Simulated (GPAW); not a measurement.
# Cu3Sn (Fm-3m) in GPAW: further runs, part 2 of 2

GPAW 26.7.0. The steps go on from the part before.

## (4) Relaxation of cell and atoms, PBEsol, target pressure 5 GPa, at which the enthalpy is minimised

run.py reads:

```python
from ase import Atoms
from ase.filters import FrechetCellFilter
from ase.io import write
from ase.optimize import BFGS
from ase.units import GPa
from gpaw import GPAW, PW, setup_paths

setup_paths.insert(0, '.')

atoms = Atoms(['Sn', 'Cu', 'Cu', 'Cu'],
              cell=[[0.0, 3.083025, 3.083025],
                    [3.083025, 0.0, 3.083025],
                    [3.083025, 3.083025, 0.0]],
              scaled_positions=[[0.0, 0.0, 0.0],
                                [0.25, 0.25, 0.25],
                                [0.75, 0.75, 0.75],
                                [0.5, 0.5, 0.5]],
              pbc=True)

calc = GPAW(mode=PW(600),
            xc='PBEsol',
            kpts={'size': (7, 7, 7), 'gamma': True},
            occupations={'name': 'fermi-dirac', 'width': 0.05},
            nbands=42,
            convergence={'density': 1e-05, 'forces': 0.0001},
            maxiter=150,
            txt='gpaw.txt')
atoms.calc = calc
opt = BFGS(FrechetCellFilter(atoms, scalar_pressure=5 * GPa), trajectory='relax.traj', logfile='-')
done = opt.run(fmax=0.02, steps=60)
calc.write('gs.gpw')
write('result.traj', atoms)
print('Converged:', done)
print('Cell:', atoms.cell.cellpar().round(4))
print('Volume:', round(atoms.get_volume(), 4))
print(atoms.get_scaled_positions().round(5))
```

Started as:

```bash
> gpaw-setup -f PBEsol Cu Sn
> OMP_NUM_THREADS=1 python run.py
```

Run time: 2.1 min. Hardware: 1 thread of Arm Neoverse V2, shared host; peak memory 0.26 GiB.

Results (log left out):

```yaml
Free_energy: -17.0064 eV
Relaxed_volume: 13.46 Å³/atom
Relaxed_cell: a = 4.238 Å, b = 4.238 Å, c = 4.238 Å, α = 60.00°, β = 60.00°, γ = 60.00°
Space_group_after_relaxing_to_0.05_Å: Fm-3m (No. 225)
Energy_change_on_relaxing_the_enthalpy_is_what_falls: -5.6 meV/atom
Ionic_steps: 4
Pressure_after_relaxing: 4.8 GPa
Band_gap_on_the_k_mesh: none (metal or under the smearing width)
```

The path:
| step | energy change (eV) | largest force (eV/Å) | pressure (GPa) | volume (Å³) |
| --- | --- | --- | --- | --- |
| 1 | 0.0000 | 0.0000 | -5.68 | 58.61 |
| 2 | -0.0192 | 0.0000 | -4.63 | 58.00 |
| 3 | 0.0019 | 0.0000 | 6.74 | 53.18 |
| 4 | -0.0225 | 0.0000 | 4.80 | 53.84 |

Final structure:
```
CELL_PARAMETERS angstrom
0.00000 2.99706 2.99706
2.99706 0.00000 2.99706
2.99706 2.99706 0.00000
ATOMIC_POSITIONS crystal
Sn 0.00000 0.00000 0.00000
Cu 0.25000 0.25000 0.25000
Cu 0.75000 0.75000 0.75000
Cu 0.50000 0.50000 0.50000
```

Levels at points of the mesh, in eV from the Fermi level:
| k point | band 20 | band 21 | band 22 | band 23 | band 24 | band 25 | band 26 | band 27 | band 28 | band 29 |
| --- | --- | --- | --- | --- | --- | --- | --- | --- | --- | --- |
| (0.00, 0.00, 0.00) | -2.77 | -2.77 | 1.89 | 2.36 | 2.36 | 2.36 | 3.43 | 3.43 | 3.43 | 4.35 |

Caveat: with these Cu and Au data sets, volumes or pressures lay over 1.5 % or 2 GPa off other programs in two to four cells of ten; the real-space grid changes only in steps as the cell moves.

## (5) Relaxation of cell and atoms, PBEsol, target pressure 10 GPa, at which the enthalpy is minimised

run.py, as its differences from that of step 4:

```diff
@@ -28,3 +28,3 @@
 atoms.calc = calc
-opt = BFGS(FrechetCellFilter(atoms, scalar_pressure=5 * GPa), trajectory='relax.traj', logfile='-')
+opt = BFGS(FrechetCellFilter(atoms, scalar_pressure=10 * GPa), trajectory='relax.traj', logfile='-')
 done = opt.run(fmax=0.02, steps=60)
```

Potentials or basis: PAW data sets generated in the run's folder for this functional, pw.

Started as:

```bash
> gpaw-setup -f PBEsol Cu Sn
> OMP_NUM_THREADS=1 python run.py
```

gpaw.txt:

```text
__  _  _
 | _ |_)|_||  |
 |__||  | ||/\| - 26.7.0

Input parameters:
  mode=PW(ecut=600.0),
  convergence={'density': 1e-05, 'forces': 0.0001},
  kpts=MonkhorstPack(size=(7, 7, 7), gamma=True),
  maxiter=150,
  nbands=42,
  occupations=Occupations(name='fermi-dirac', width=0.05),
  xc=XC(name='PBEsol')

Diagonalizing LCAO Hamiltonian
Converting LCAO to pw mode

                     Cu

                Cu

            Cu

       Sn

Atoms  # Å, Bohr magnetons
|   | symbol |        x |        y |        z |    initial magnetic moments |
|---|--------|----------|----------|----------|-----------------------------|
| 0 |     Sn | 0.000000 | 0.000000 | 0.000000 | ( 0.0000,  0.0000,  0.0000) |
| 1 |     Cu | 1.541513 | 1.541513 | 1.541513 | ( 0.0000,  0.0000,  0.0000) |
| 2 |     Cu | 4.624538 | 4.624538 | 4.624538 | ( 0.0000,  0.0000,  0.0000) |
| 3 |     Cu | 3.083025 | 3.083025 | 3.083025 | ( 0.0000,  0.0000,  0.0000) |

Unit cell  # Å
| periodic |        x |        y |        z |  lengths |    angles |
|----------|----------|----------|----------|----------|-----------|
|      yes | 0.000000 | 3.083025 | 3.083025 | 4.360056 | 60.000000 |
|      yes | 3.083025 | 0.000000 | 3.083025 | 4.360056 | 60.000000 |
|      yes | 3.083025 | 3.083025 | 0.000000 | 4.360056 | 60.000000 |

Number of symmetries: 48
Symmetry operations  # r_c * U_cc + t_c -> r_c
|    | kind |            matrix            |
|----|------|------------------------------|
|  0 |  σ   |  1, 0, 0,  1, 0,-1,  1,-1, 0 |
|  1 |  C2  |  1, 0, 0,  1,-1, 0,  1, 0,-1 |
|  2 |  E   |  1, 0, 0,  0, 1, 0,  0, 0, 1 |
|  3 |  σ   |  1, 0, 0,  0, 0, 1,  0, 1, 0 |
|  4 |  C4  |  1, 0,-1,  1, 0, 0,  1,-1, 0 |
|  5 |  S6  |  1, 0,-1,  1,-1, 0,  1, 0, 0 |
|  6 |  σ   |  1, 0,-1,  0, 1,-1,  0, 0,-1 |
|  7 |  C3  |  1, 0,-1,  0, 0,-1,  0, 1,-1 |
|  8 |  S6  |  1,-1, 0,  1, 0, 0,  1, 0,-1 |
[... 236 lines left out ...]
Stress tensor  # eV/Ang^3
|         x |         y |         z |
[... 327 lines left out ...]
|    | kind |            matrix            |
|----|------|------------------------------|
|  0 |  σ   |  1, 0, 0,  1, 0,-1,  1,-1, 0 |
|  1 |  C2  |  1, 0, 0,  1,-1, 0,  1, 0,-1 |
|  2 |  E   |  1, 0, 0,  0, 1, 0,  0, 0, 1 |
|  3 |  σ   |  1, 0, 0,  0, 0, 1,  0, 1, 0 |
|  4 |  C4  |  1, 0,-1,  1, 0, 0,  1,-1, 0 |
|  5 |  S6  |  1, 0,-1,  1,-1, 0,  1, 0, 0 |
|  6 |  σ   |  1, 0,-1,  0, 1,-1,  0, 0,-1 |
|  7 |  C3  |  1, 0,-1,  0, 0,-1,  0, 1,-1 |
|  8 |  S6  |  1,-1, 0,  1, 0, 0,  1, 0,-1 |
[... 259 lines left out ...]
       Sn

Atoms  # Å, Bohr magnetons
|   | symbol |        x |        y |         z |    initial magnetic moments |
|---|--------|----------|----------|-----------|-----------------------------|
| 0 |     Sn | 0.000000 | 0.000000 | -0.000000 | ( 0.0000,  0.0000,  0.0000) |
| 1 |     Cu | 1.484300 | 1.484300 |  1.484300 | ( 0.0000,  0.0000,  0.0000) |
| 2 |     Cu | 4.452901 | 4.452901 |  4.452901 | ( 0.0000,  0.0000,  0.0000) |
| 3 |     Cu | 2.968601 | 2.968601 |  2.968601 | ( 0.0000,  0.0000,  0.0000) |

Unit cell  # Å
| periodic |         x |         y |        z |  lengths |    angles |
|----------|-----------|-----------|----------|----------|-----------|
|      yes | -0.000000 |  2.968601 | 2.968601 | 4.198236 | 60.000000 |
|      yes |  2.968601 | -0.000000 | 2.968601 | 4.198236 | 60.000000 |
|      yes |  2.968601 |  2.968601 | 0.000000 | 4.198236 | 60.000000 |

Number of symmetries: 48
Symmetry operations  # r_c * U_cc + t_c -> r_c
|    | kind |            matrix            |
|----|------|------------------------------|
|  0 |  σ   |  1, 0, 0,  1, 0,-1,  1,-1, 0 |
|  1 |  C2  |  1, 0, 0,  1,-1, 0,  1, 0,-1 |
|  2 |  E   |  1, 0, 0,  0, 1, 0,  0, 0, 1 |
|  3 |  σ   |  1, 0, 0,  0, 0, 1,  0, 1, 0 |
|  4 |  C4  |  1, 0,-1,  1, 0, 0,  1,-1, 0 |
|  5 |  S6  |  1, 0,-1,  1,-1, 0,  1, 0, 0 |
|  6 |  σ   |  1, 0,-1,  0, 1,-1,  0, 0,-1 |
|  7 |  C3  |  1, 0,-1,  0, 0,-1,  0, 1,-1 |
|  8 |  S6  |  1,-1, 0,  1, 0, 0,  1, 0,-1 |
[... 257 lines left out ...]
       Sn

Atoms  # Å, Bohr magnetons
|   | symbol |        x |        y |         z |    initial magnetic moments |
|---|--------|----------|----------|-----------|-----------------------------|
| 0 |     Sn | 0.000000 | 0.000000 | -0.000000 | ( 0.0000,  0.0000,  0.0000) |
| 1 |     Cu | 1.482919 | 1.482919 |  1.482919 | ( 0.0000,  0.0000,  0.0000) |
| 2 |     Cu | 4.448758 | 4.448758 |  4.448758 | ( 0.0000,  0.0000,  0.0000) |
| 3 |     Cu | 2.965838 | 2.965838 |  2.965838 | ( 0.0000,  0.0000,  0.0000) |

Unit cell  # Å
| periodic |         x |         y |        z |  lengths |    angles |
|----------|-----------|-----------|----------|----------|-----------|
|      yes | -0.000000 |  2.965838 | 2.965838 | 4.194329 | 60.000000 |
|      yes |  2.965838 | -0.000000 | 2.965838 | 4.194329 | 60.000000 |
|      yes |  2.965838 |  2.965838 | 0.000000 | 4.194329 | 60.000000 |

Number of symmetries: 48
Symmetry operations  # r_c * U_cc + t_c -> r_c
|    | kind |            matrix            |
|----|------|------------------------------|
|  0 |  σ   |  1, 0, 0,  1, 0,-1,  1,-1, 0 |
|  1 |  C2  |  1, 0, 0,  1,-1, 0,  1, 0,-1 |
|  2 |  E   |  1, 0, 0,  0, 1, 0,  0, 0, 1 |
|  3 |  σ   |  1, 0, 0,  0, 0, 1,  0, 1, 0 |
|  4 |  C4  |  1, 0,-1,  1, 0, 0,  1,-1, 0 |
|  5 |  S6  |  1, 0,-1,  1,-1, 0,  1, 0, 0 |
|  6 |  σ   |  1, 0,-1,  0, 1,-1,  0, 0,-1 |
|  7 |  C3  |  1, 0,-1,  0, 0,-1,  0, 1,-1 |
|  8 |  S6  |  1,-1, 0,  1, 0, 0,  1, 0,-1 |
[... 240 lines left out ...]
Forces  # eV/Ang
|        x |        y |        z |
|----------|----------|----------|
|  0.00000 | -0.00000 | -0.00000 |  # Sn   0
|  0.00000 |  0.00000 |  0.00000 |  # Cu   1
| -0.00000 | -0.00000 |  0.00000 |  # Cu   2
| -0.00000 | -0.00000 | -0.00000 |  # Cu   3

# Writing to gs.gpw (mode='')
```

stdout:

```text
Step          Energy          fmax
BFGS:    0      -13.326064        1.434015
BFGS:    1      -13.408443        1.271475
BFGS:    2      -13.660101        0.286341
BFGS:    3      -13.671967        0.041442
BFGS:    4      -13.672084        0.001281
Converged: True
Cell: [ 4.1943  4.1943  4.1943 60.     60.     60.    ]
Volume: 52.1762
[[0.   0.   0.  ]
 [0.25 0.25 0.25]
 [0.75 0.75 0.75]
 [0.5  0.5  0.5 ]]
```

It took 2.5 min on 1 thread of Arm Neoverse V2, shared host; peak memory 0.29 GiB.

Results:

```
Free energy                                            : -16.9287 eV
Relaxed volume                                         : 13.04 Å³/atom
Relaxed cell                                           : a = 4.194 Å, b = 4.194 Å, c = 4.194 Å, α = 60.00°, β = 60.00°, γ = 60.00°
Space group after relaxing (to 0.05 Å)                 : Fm-3m (No. 225)
Energy change on relaxing (the enthalpy is what falls) : +13.8 meV/atom
Ionic steps                                            : 5
Pressure after relaxing                                : 10.0 GPa
Band gap on the k mesh                                 : none (metal or under the smearing width)
```

Step by step:
```
step  energy change (eV)  largest force (eV/Å)  pressure (GPa)  volume (Å³)
   1              0.0000                0.0000           -5.68        58.61
   2             -0.0267                0.0000           -4.12        57.71
   3              0.1291                0.0000           13.59        51.18
   4              0.0461                0.0000            9.49        52.32
   5              0.0550                0.0000            9.98        52.18
```

Final structure:
```
Sn Cu
1.0
     0.00000    2.96584    2.96584
     2.96584    0.00000    2.96584
     2.96584    2.96584    0.00000
Sn Cu
1 3
Direct
  0.00000 0.00000 0.00000
  0.25000 0.25000 0.25000
  0.75000 0.75000 0.75000
  0.50000 0.50000 0.50000
```

Caveat: with these Cu and Au data sets, volumes or pressures lay over 1.5 % or 2 GPa off other programs in two to four cells of ten; the real-space grid changes only in steps as the cell moves.

## (6) The runs side by side

```csv
cell,target pressure,gap on the mesh (eV),pressure (GPa)
relaxed,-,none,0.0
relaxed to 2 GPa,2 GPa,none,1.9
relaxed to 5 GPa,5 GPa,none,4.8
relaxed to 10 GPa,10 GPa,none,10.0
```

Alike in all rows: task relaxation of cell and atoms; level PBEsol; potentials or basis PAW data sets generated in the run's folder for this functional, pw; no spin polarisation; k mesh 7 × 7 × 7; cutoff (eV) 600; smearing fermi-dirac 0.05 eV.

Caveats: with these Cu and Au data sets, volumes or pressures lay over 1.5 % or 2 GPa off other programs in two to four cells of ten; the real-space grid changes only in steps as the cell moves.

Total energies depend on the potentials used, so only differences within one code and one set of settings carry meaning.
